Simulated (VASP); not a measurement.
# AlH3 (R-3c) in VASP: further runs

Runs on AlH3. Level: PBE. Tasks: single point, relaxation of cell and atoms.

Everything below comes from runs of VASP 6.6.1. Logs are shortened: lines on timing, memory, paths and dates and some standing lists are left out, and cuts for length are marked.

### Step 1. The structure

Symmetry: R-3c, No. 167, trigonal system. Conventional cell: a = 4.407 Å, b = 4.407 Å, c = 11.711 Å, α = 90.00°, β = 90.00°, γ = 120.00°. Al (site symmetry -3) is surrounded by 6 H at 1.71 Å. H (site symmetry 2) has 2 Al at 1.71 Å as nearest neighbours.

The cell comes from a database or a generator and needn't be the stable form of this composition.

### Step 2. Single point, PBE

Contents of INCAR:

```
SYSTEM = AlH3
PREC = Accurate
ENCUT = 520
EDIFF = 1E-7
ISMEAR = 0
SIGMA = 0.1
LREAL = .FALSE.
LASPH = .TRUE.
NELM = 100
ALGO = Normal
ISIF = 2
LWAVE = .FALSE.
LCHARG = .TRUE.
GGA = PE
LELF = .TRUE.
LVHAR = .TRUE.
NBANDS = 16
```

Contents of KPOINTS:

```
Automatic mesh
0
G
  6 6 6
  0 0 0
```

Contents of POSCAR:

```
AlH3
1.0
    2.2037023654      1.2723081539      3.9035311381
   -2.2037023654      1.2723081539      3.9035311381
    0.0000000000     -2.5446163078      3.9035311381
Al H
2 6
Direct
    0.0000000000      0.0000000000      0.0000000000
    0.5000000000      0.5000000000      0.5000000000
    0.8826197700      0.2500000000      0.6173802300
    0.2500000000      0.6173802300      0.8826197700
    0.3826197700      0.1173802300      0.7500000000
    0.7500000000      0.3826197700      0.1173802300
    0.1173802300      0.7500000000      0.3826197700
    0.6173802300      0.8826197700      0.2500000000
```

Potentials or basis: VASP PAW PBE potentials, release 64 (Al, H).

The run is started by

```bash
> cat potpaw_PBE.64/Al/POTCAR potpaw_PBE.64/H/POTCAR > POTCAR
> mpirun -np 1 vasp_std > vasp.out
```

OUTCAR:

```text
SYSTEM = AlH3
   PREC = Accurate
   ENCUT = 520
   EDIFF = 1E-7
   ISMEAR = 0
   LREAL = .FALSE.
   LASPH = .TRUE.
   NELM = 100
   ISIF = 2
   GGA = PE

 ion  position               nearest neighbor table
   1  0.000  0.000  0.000-   4 1.71   6 1.71   3 1.71   7 1.71   5 1.71   8 1.71   2 3.21   2 3.21
                             2 3.21   2 3.21   2 3.21   2 3.21
   2  0.500  0.500  0.500-   3 1.71   7 1.71   6 1.71   4 1.71   5 1.71   8 1.71   1 3.21   1 3.21
                             1 3.21   1 3.21   1 3.21   1 3.21
   3  0.883  0.250  0.617-   2 1.71   1 1.71
   4  0.250  0.617  0.883-   1 1.71   2 1.71
   5  0.383  0.117  0.750-   1 1.71   2 1.71
   6  0.750  0.383  0.117-   1 1.71   2 1.71
   7  0.117  0.750  0.383-   2 1.71   1 1.71
   8  0.617  0.883  0.250-   1 1.71   2 1.71

  LATTYP: Found a trigonal (rhomboedric) cell.
 ALAT       =     4.6596810513
 COS(alpha) =     0.5526746714

  Lattice vectors:

 A1 = (   2.2037023654,   1.2723081539,   3.9035311381)
 A2 = (  -2.2037023654,   1.2723081539,   3.9035311381)
 A3 = (   0.0000000000,  -2.5446163078,   3.9035311381)

Analysis of symmetry for initial positions (statically):
=====================================================================
 Subroutine PRICEL returns:
 Original cell was already a primitive cell.

 Routine SETGRP: Setting up the symmetry group for a
 trigonal (rhombohedral) supercell.

 Subroutine GETGRP returns: Found 12 space group operations
 (whereof  6 operations were pure point group operations)
 out of a pool of 12 trial point group operations.

The static configuration has the point symmetry S_6 .
 The point group associated with its full space group is D_3d.

Analysis of symmetry for dynamics (positions and initial velocities):
=====================================================================
 Subroutine PRICEL returns:
 Original cell was already a primitive cell.

 Routine SETGRP: Setting up the symmetry group for a
 trigonal (rhombohedral) supercell.

 Subroutine GETGRP returns: Found 12 space group operations
 (whereof  6 operations were pure point group operations)
 out of a pool of 12 trial point group operations.

The dynamic configuration has the point symmetry S_6 .
 The point group associated with its full space group is D_3d.

 Subroutine INISYM returns: Found 12 space group operations
 (whereof  6 operations are pure point group operations),
 and found     1 'primitive' translations

----------------------------------------------------------------------------------------

                                     Primitive cell

  volume of cell :      65.6681

  direct lattice vectors                    reciprocal lattice vectors
     2.203702365  1.272308154  3.903531138     0.226890894  0.130995519  0.085392769
    -2.203702365  1.272308154  3.903531138    -0.226890894  0.130995519  0.085392769
     0.000000000 -2.544616308  3.903531138     0.000000000 -0.261991038  0.085392769

  length of vectors
     4.659681051  4.659681051  4.659681051     0.275556217  0.275556217  0.275556217

  position of ions in fractional coordinates (direct lattice)
     0.000000000  0.000000000  0.000000000
     0.500000000  0.500000000  0.500000000
     0.882619770  0.250000000  0.617380230
     0.250000000  0.617380230  0.882619770
     0.382619770  0.117380230  0.750000000
     0.750000000  0.382619770  0.117380230
     0.117380230  0.750000000  0.382619770
     0.617380230  0.882619770  0.250000000

  ion indices of the primitive-cell ions
   primitive index   ion index
                 1           1
                 2           2
                 3           3
                 4           4
                 5           5
                 6           6
                 7           7
                 8           8

----------------------------------------------------------------------------------------

 KPOINTS: Automatic mesh

Automatic generation of k-mesh.
 Grid dimensions read from file:
 generate k-points for:    6    6    6

 Generating k-lattice:

  Cartesian coordinates                     Fractional coordinates (reciprocal lattice)
     0.037815149  0.021832586  0.014232128     0.166666667  0.000000000  0.000000000
    -0.037815149  0.021832586  0.014232128     0.000000000  0.166666667  0.000000000
     0.000000000 -0.043665173  0.014232128     0.000000000  0.000000000  0.166666667

  Length of vectors
     0.045926036  0.045926036  0.045926036

  Shift w.r.t. Gamma in fractional coordinates (k-lattice)
     0.000000000  0.000000000  0.000000000

 Subroutine IBZKPT returns following result:
 ===========================================

 Found     32 irreducible k-points:

 Following reciprocal coordinates:
            Coordinates               Weight
  0.000000  0.000000  0.000000      1.000000
  0.166667  0.000000 -0.000000      6.000000
  0.333333  0.000000 -0.000000      6.000000
  0.500000  0.000000  0.000000      3.000000
  0.166667  0.166667 -0.000000      6.000000
  0.333333  0.166667  0.000000     12.000000
[... 16 lines left out ...]
  0.500000  0.500000  0.166667      6.000000
 -0.333333  0.500000  0.166667     12.000000
 [... further k-points ...]
   k-points           NKPTS =     32   k-points in BZ     NKDIM =     32   number of bands    NBANDS=     16
   number of dos      NEDOS =    301   number of ions     NIONS =      8
   total plane-waves  NPLWV =  46656
   dimension x,y,z NGX =    36 NGY =   36 NGZ =   36
   dimension x,y,z NGXF=    72 NGYF=   72 NGZF=   72
   ions per type =               2   6
   NGX,Y,Z   is equivalent  to a cutoff of  12.84, 12.84, 12.84 a.u.
   NGXF,Y,Z  is equivalent  to a cutoff of  25.69, 25.69, 25.69 a.u.
 SYSTEM =  AlH3
   PREC   = accura    normal or accurate (medium, high low for compatibility)
   ISTART =      0    job   : 0-new  1-cont  2-samecut
   ICHARG =      2    charge: 1-file 2-atom 10-const
   ISPIN  =      1    spin polarized calculation?
   LNONCOLLINEAR =      F non collinear calculations
   LSORBIT =      F    spin-orbit coupling
   LASPH  =      T    aspherical Exc in radial PAW
   ENCUT  =  520.0 eV  38.22 Ry    6.18 a.u.   8.66  8.66  8.66*2*pi/ulx,y,z
   NELM   =    100;   NELMIN=  2; NELMDL= -5     # of ELM steps
   EDIFF  = 0.1E-06   stopping-criterion for ELM
   LREAL  =      F    real-space projection
   EDIFFG = 0.1E-05   stopping-criterion for IOM
   NSW    =      0    number of steps for IOM
   IBRION =     -1    ionic relax: 0-MD 1-quasi-New 2-CG
   NFREE  =      0    steps in history (QN), initial steepest desc. (CG)
   ISIF   =      2    stress and relaxation
   ISYM   =      2    0-nonsym 1-usesym 2-fastsym
   POTIM  = 0.5000    time-step for ionic-motion
   TEBEG  =    0.0;   TEEND  =   0.0 temperature during run
   PSTRESS=    0.0 pullay stress
   NELECT =      12.0000    total number of electrons
   NUPDOWN=      -1.0000    fix difference up-down
   EMIN   =  10.00;   EMAX   =-10.00  energy-range for DOS
   EFERMI =   0.00;   METHOD = LEGACY
   ISMEAR =     0;   SIGMA  =   0.10  broadening in eV -4-tet -1-fermi 0-gaus
   EFERMI_NEDOS =   21; number of points for ismear=-14 and -15
   IALGO  =     38    algorithm
   IMIX   =      4    mixing-type and parameters
     AMIX     =   0.40;   BMIX     =  1.00
     AMIX_MAG =   1.60;   BMIX_MAG =  1.00
  volume/ion in A,a.u.               =       8.21        55.39
  Fermi-wavevector in a.u.,A,eV,Ry     =   0.929003  1.755561 11.742466  0.863047
  Thomas-Fermi vector in A             =   2.055240
   LORBIT       =      0    0 simple, 1 ext, 2 COOP (PROOUT), +10 PAW based schemes
   GGA     = PE    functional components
   LHFCALC =     F    Hartree Fock is set to
   AEXX    =    0.0000 exact exchange contribution
   IVDW    =     0    specifies the selected vdW correction
   LEPSILON=     F    determine dielectric tensor
   LRPA    =     F    only Hartree local field effects (RPA)
 non-spin polarized calculation
 Gauss-broadening in eV      SIGMA  =   0.10
  energy-cutoff  :      520.00
  volume of cell :       65.67
 maximum number of plane-waves:      1785
 NGX is ok and might be reduce to    36
   NGX = 17   NGY = 17   NGZ = 17

 number of electron      11.9999999 magnetization

 Free energy of the ion-electron system (eV)
  ---------------------------------------------------
  ext. energy  EPLUGINS =         0.00000000
  ---------------------------------------------------
  free energy    TOTEN  =       -27.80975950 eV

  energy without entropy =      -27.80975950  energy(sigma->0) =      -27.80975950

 E-fermi :   1.4797     XC(G=0):  -8.8723

 val. band max:        1.0463213258   @ k =   0.5000   0.3333   0.0000
 cond. band min:       3.5335368293   @ k =   0.0000   0.0000   0.0000
 fundamental gap:      2.4872155034
 Fermi energy:         1.4797011459

 k-point     1 :       0.0000    0.0000    0.0000
  band No.  band energies     occupation
      1      -7.7352      2.00000
      2      -1.3232      2.00000
      3      -0.6609      2.00000
      4      -0.6609      2.00000
      5       0.9713      2.00000
      6       0.9713      2.00000
[... 8 lines left out ...]
     15      12.6159      0.00000
     16      18.8887      0.00000

 k-point     2 :       0.1667    0.0000   -0.0000
  band No.  band energies     occupation
      1      -7.4578      2.00000
      2      -1.7809      2.00000
      3      -1.1476      2.00000
      4      -0.7279      2.00000
      5       0.6356      2.00000
      6       0.8068      2.00000
[... 8 lines left out ...]
     15      13.6222      0.00000
     16      16.0923      0.00000
[... 387 lines left out ...]
      5      -0.9228      2.00000
      6       1.0324      2.00000
[... 8 lines left out ...]
     15      13.9445      0.00000
     16      14.1159      0.00000

 k-point    24 :      -0.3333    0.5000    0.1667
  band No.  band energies     occupation
      1      -4.9464      2.00000
      2      -3.9239      2.00000
      3      -3.2410      2.00000
      4      -2.5372      2.00000
      5      -0.3888      2.00000
      6       0.9082      2.00000
[... 8 lines left out ...]
     15      14.2918      0.00000
     16      14.6715      0.00000

 [... further k-points ...]

------------------------ aborting loop because EDIFF is reached ----------------------------------------

  FORCE on cell =-STRESS in cart. coord.  units (eV):
  Direction    XX          YY          ZZ          XY          YZ          ZX
  --------------------------------------------------------------------------------------
  -------------------------------------------------------------------------------------
  Total        0.9415661      0.9415661      0.9753067     -0.0000000      0.0000000      0.0000000
  in kB       22.9724465     22.9724465     23.7956539     -0.0000000      0.0000000      0.0000000
  external PRESSURE =      23.2468490 kB  Pullay stress =       0.0000000 kB

 VOLUME and BASIS-vectors are now :
 -----------------------------------------------------------------------------
  energy-cutoff  :      520.00
  volume of cell :       65.67
      direct lattice vectors                 reciprocal lattice vectors
     2.203702365  1.272308154  3.903531138     0.226890894  0.130995519  0.085392769
    -2.203702365  1.272308154  3.903531138    -0.226890894  0.130995519  0.085392769
     0.000000000 -2.544616308  3.903531138     0.000000000 -0.261991038  0.085392769

 POSITION                                       TOTAL-FORCE (eV/Angst)
 -----------------------------------------------------------------------------------
      0.00000      0.00000      0.00000         0.000000      0.000000     -0.000000
      0.00000      0.00000      5.85530         0.000000      0.000000     -0.000000
      1.39411     -0.12995      6.83118         0.029878      0.051750     -0.000000
     -0.80960     -1.14235      6.83118         0.029878     -0.051750     -0.000000
      0.58451     -1.27231      4.87941         0.059756      0.000000     -0.000000
      0.80960      1.14235      4.87941        -0.029878      0.051750     -0.000000
     -1.39411      0.12995      4.87941        -0.029878     -0.051750     -0.000000
     -0.58451      1.27231      6.83118        -0.059756      0.000000      0.000000
 -----------------------------------------------------------------------------------
    total drift:                                0.000000      0.000000      0.000000

  FREE ENERGIE OF THE ION-ELECTRON SYSTEM (eV)
  ---------------------------------------------------
  free  energy   TOTEN  =       -27.8097595011 eV

  energy  without entropy=      -27.8097595011  energy(sigma->0) =      -27.80975950
```

Run time: 58 s. Hardware: 1 thread of Intel Xeon Platinum 8375C at 2.90GHz (Ice Lake), shared host; peak memory 0.2 GiB.

Results:

* Free energy: -27.8098 eV
* Pressure: 2.3 GPa
* Largest force: 0.060 eV/Å
* Band gap on the k mesh: 2.49 eV, indirect (least direct gap 2.56 eV)

Forces on the atoms (eV/Å):
```
Al   0.000  0.000  0.000
Al   0.000  0.000  0.000
H    0.030  0.052  0.000
H    0.030 -0.052  0.000
H    0.060  0.000  0.000
H   -0.030  0.052  0.000
H   -0.030 -0.052  0.000
H   -0.060  0.000  0.000
```

### Step 3. Single point, PBE

This run uses another cell than the first one, of 8.62 Å³/atom, 1.050 times its volume.

Contents of INCAR:

```
SYSTEM = AlH3
PREC     = Accurate       ! precision mode
ENCUT    = 520            ! plane-wave cutoff, eV
EDIFF    = 1E-6           ! SCF threshold, eV
ISMEAR   = 0              ! smearing method
SIGMA    = 0.02           ! smearing width, eV
LREAL    = .FALSE.        ! projectors in reciprocal space
LASPH    = .TRUE.         ! aspherical terms in the spheres
NELM     = 100            ! most SCF steps
ALGO     = Fast           ! electronic algorithm
ISIF     = 2              ! what is computed and relaxed
LWAVE    = .FALSE.        ! write WAVECAR
LCHARG   = .TRUE.         ! write CHGCAR
GGA      = PE             ! functional
LELF     = .TRUE.         ! ELF
LVHAR    = .TRUE.       
NBANDS   = 16             ! bands
```

Contents of KPOINTS:

```
regular mesh
0
G
  6 6 6
  0 0 0
```

Contents of POSCAR:

```
AlH3
1.0
    2.2451173358      1.2962190982      3.9476880792
   -2.2451173358      1.2962190982      3.9476880792
    0.0000000000     -2.5924381964      3.9476880792
Al H
2 6
Direct
    0.0000000000      0.0000000000      0.0000000000
    0.5000000000      0.5000000000      0.5000000000
    0.8754306149      0.2500000000      0.6245693851
    0.2500000000      0.6245693851      0.8754306149
    0.3754306149      0.1245693851      0.7500000000
    0.7500000000      0.3754306149      0.1245693851
    0.1245693851      0.7500000000      0.3754306149
    0.6245693851      0.8754306149      0.2500000000
```

Potentials or basis: VASP PAW PBE potentials, release 64 (Al, H).

The run is started by

```bash
> cat potpaw_PBE.64/Al/POTCAR potpaw_PBE.64/H/POTCAR > POTCAR
> mpirun -np 1 vasp_std > vasp.out
```

It took 49 s on 1 thread of Intel Xeon Platinum 8375C at 2.90GHz (Ice Lake), shared host; peak memory 0.2 GiB.

Results (log left out):

```yaml
Free_energy: -27.8286 eV
Pressure: -0.2 GPa
Band_gap_on_the_k_mesh: 2.14 eV, indirect (least direct gap 2.22 eV)
```

Levels at points of the mesh, in eV from the valence-band top:
```
           k point  band 3  band 4  band 5  band 6  band 7  band 8  band 9  band 10
(0.00, 0.00, 0.00)   -1.82   -1.82   -0.09   -0.09    2.14    5.92    5.92     6.01
(0.50, 0.00, 0.00)   -1.70   -1.70   -1.35   -1.35    3.96    3.96    7.67     7.67
(0.50, 0.50, 0.00)   -3.65   -3.12   -3.03   -0.01    5.58    7.37    7.73     7.84
(0.50, 0.50, 0.50)   -1.29   -1.29   -1.29   -1.29    4.78    4.78    8.40     8.40
```

### Step 4. Relaxation of cell and atoms, PBE

Contents of INCAR:

```
PREC = Accurate
ENCUT = 600
EDIFF = 1E-6
ISMEAR = 0
SIGMA = 0.02
LREAL = False
LASPH = True
NELM = 100
ALGO = Normal
ISIF = 3
LWAVE = False
LCHARG = False
GGA = PE
IBRION = 2
NSW = 100
EDIFFG = -0.01
```

Contents of KPOINTS:

```
regular mesh
0
Gamma
  6 6 6
```

Contents of POSCAR:

```
AlH3
1.0
    2.2037023654      1.2723081539      3.9035311381
   -2.2037023654      1.2723081539      3.9035311381
    0.0000000000     -2.5446163078      3.9035311381
Al H
2 6
Direct
    0.0000000000      0.0000000000      0.0000000000
    0.5000000000      0.5000000000      0.5000000000
    0.8826197700      0.2500000000      0.6173802300
    0.2500000000      0.6173802300      0.8826197700
    0.3826197700      0.1173802300      0.7500000000
    0.7500000000      0.3826197700      0.1173802300
    0.1173802300      0.7500000000      0.3826197700
    0.6173802300      0.8826197700      0.2500000000
```

The run is started by

```bash
> cat potpaw_PBE.64/Al/POTCAR potpaw_PBE.64/H/POTCAR > POTCAR
> mpirun -np 1 vasp_std > vasp.out
```

Run time: 3.6 min. Hardware: 1 thread of Intel Xeon Platinum 8375C at 2.90GHz (Ice Lake), shared host; peak memory 0.24 GiB.

Results (log left out):

| Property | Result |
| --- | --- |
| Free energy | -27.8302 eV |
| Relaxed volume | 8.54 Å³/atom |
| Relaxed cell | a = 4.717 Å, b = 4.717 Å, c = 4.717 Å, α = 56.56°, β = 56.56°, γ = 56.56° |
| Space group after relaxing (to 0.05 Å) | R-3c (No. 167) |
| Energy gained by relaxing | 2.2 meV/atom |
| Ionic steps | 9 |
| Pressure after relaxing | 0.0 GPa |
| Largest force after relaxing | 0.007 eV/Å |
| Band gap on the k mesh | 2.21 eV, indirect (least direct gap 2.28 eV) |

Forces in eV/Å, atoms in the order of the input:
```
Al   0.000  0.000  0.000
Al   0.000  0.000  0.000
H   -0.004 -0.006  0.000
H   -0.004  0.006  0.000
H   -0.007  0.000  0.000
H    0.004 -0.006  0.000
H    0.004  0.006  0.000
H    0.007  0.000  0.000
```

The path:
| step | energy change (eV) | largest force (eV/Å) | pressure (GPa) | volume (Å³) |
| --- | --- | --- | --- | --- |
| 1 | 0.0000 | 0.0589 | 2.45 | 65.67 |
| 2 | -0.0131 | 0.0080 | 0.93 | 66.87 |
| 3 | -0.0153 | 0.0238 | 0.01 | 67.65 |
| 4 | -0.0153 | 0.0221 | 0.05 | 67.61 |
| 5 | -0.0155 | 0.0208 | 0.05 | 67.64 |
| 6 | -0.0159 | 0.0167 | 0.05 | 67.76 |
| 7 | -0.0163 | 0.0084 | 0.03 | 68.00 |
| 8 | -0.0166 | 0.0082 | 0.02 | 68.08 |
| 9 | -0.0172 | 0.0072 | 0.00 | 68.31 |

Final structure:
```
Al H
1.0
     2.23486    1.29030    3.94824
    -2.23486    1.29030    3.94824
     0.00000   -2.58060    3.94824
Al H
2 6
Cartesian
  0.0000 0.0000 0.0000
  0.0000 0.0000 5.9224
  1.4058 -0.1456 6.9094
  -0.8290 -1.1447 6.9094
  0.5768 -1.2903 4.9353
  0.8290 1.1447 4.9353
  -1.4058 0.1456 4.9353
  -0.5768 1.2903 6.9094
```

Levels at points of the mesh, in eV from the valence-band top:
```
           k point  band 3  band 4  band 5  band 6  band 7  band 8  band 9  band 10
(0.00, 0.00, 0.00)   -1.75   -1.75   -0.07   -0.07    2.21    5.95    5.95     6.02
(0.50, 0.00, 0.00)   -1.67   -1.67   -1.33   -1.33    3.99    3.99    7.67     7.67
(0.50, 0.50, 0.00)   -3.60   -3.10   -2.99   -0.02    5.62    7.43    7.78     7.89
(0.50, 0.50, 0.50)   -1.23   -1.23   -1.23   -1.23    4.86    4.86    8.41     8.41
```

### Step 5. The runs side by side

| task | cell | cutoff (eV) | smearing | gap on the mesh (eV) | pressure (GPa) | largest force (eV/Å) |
| --- | --- | --- | --- | --- | --- | --- |
| single point | R-3c, 8.21 Å³/atom | 520 | gaussian 0.1 eV | 2.49 | 2.3 | 0.06 |
| single point | R-3c, 8.62 Å³/atom | 520 | gaussian 0.02 eV | 2.14 | -0.2 | - |
| relaxation of cell and atoms | relaxed | 600 | gaussian 0.02 eV | 2.21 | 0.0 | 0.01 |

Alike in all rows: level PBE; potentials or basis VASP PAW PBE potentials, release 64 (Al, H); no spin polarisation; k mesh 6 × 6 × 6.

Total energies depend on the potentials used, so only differences within one code and one set of settings carry meaning.
